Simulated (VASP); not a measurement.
Runs of VASP 6.6.1 on FeI2. It takes space group P-3m1 (No. 164, trigonal). The conventional cell has a = 4.040 Å, b = 4.040 Å, c = 6.750 Å, α = 90.00°, β = 90.00°, γ = 120.00°. I (site symmetry 3m) is surrounded by 3 Fe at 2.88 Å. Around Fe (site symmetry -3m) lie 6 I at 2.88 Å. 

```tsv
task	level	cell	cutoff (eV)	smearing	gap on the mesh (eV)	pressure (GPa)	moment (μB)	relaxed volume (Å³/atom)	largest force (eV/Å)
relaxation of cell and atoms	vdW-DF-cx	relaxed	600	fermi-dirac 0.05 eV	none	0.0	4.00	29.68	0.02
single point	PBE	as given	520	gaussian 0.013 eV	none	-1.2	4.00	-	0.59
relaxation of cell and atoms	optPBE-vdW	relaxed	600	fermi-dirac 0.05 eV	none	0.1	4.00	(a)	0.02
relaxation of cell and atoms	vdW-DF2	relaxed	600	fermi-dirac 0.05 eV	none	0.0	4.00	35.29	-
relaxation of cell and atoms	optB86b-vdW	relaxed	600	fermi-dirac 0.05 eV	none	0.0	4.00	(b)	-
```

Alike in all rows: potentials or basis VASP PAW PBE potentials, release 64 (I, Fe); spin collinear, ferromagnetic start; k mesh 8 × 8 × 4.

Q: Estimate the missing entries.

A: (a) 32.35; (b) 30.37.

Caveats: semilocal functionals often make such compounds metallic where correlation or magnetic order opens a gap, which also shifts bond lengths; the PAW data sets were made with another functional, which shifts forces and pressure a little (some runs); the cell's inner coordinates are idealised or old, which leaves forces on the atoms (some runs); this functional lacks dispersion, which binds the layers, so the pressure and a relaxed spacing across them are unreliable (some runs); the volume moved by +11 % from the deposited cell, more than functionals usually miss (some runs).

A k mesh can miss the band edges, and the runs leave out spin-orbit coupling on I.

A gap of «none» marks a metal or a gap under the smearing width.

Wall time of the runs with 3 atoms in the input: PBE single point, 1.7 min; vdW-DF-cx cell relaxation, 13 min; optPBE-vdW cell relaxation, 16 min; optB86b-vdW cell relaxation, 18 min; vdW-DF2 cell relaxation, 20 min. They ran on one MPI rank of Intel Xeon 6975P-C (Granite Rapids). Launch command: `mpirun -np 1 vasp_std > vasp.out`. The times give a sense of scale, and aren't a controlled comparison. The hosts were shared with other jobs, which can slow a run.
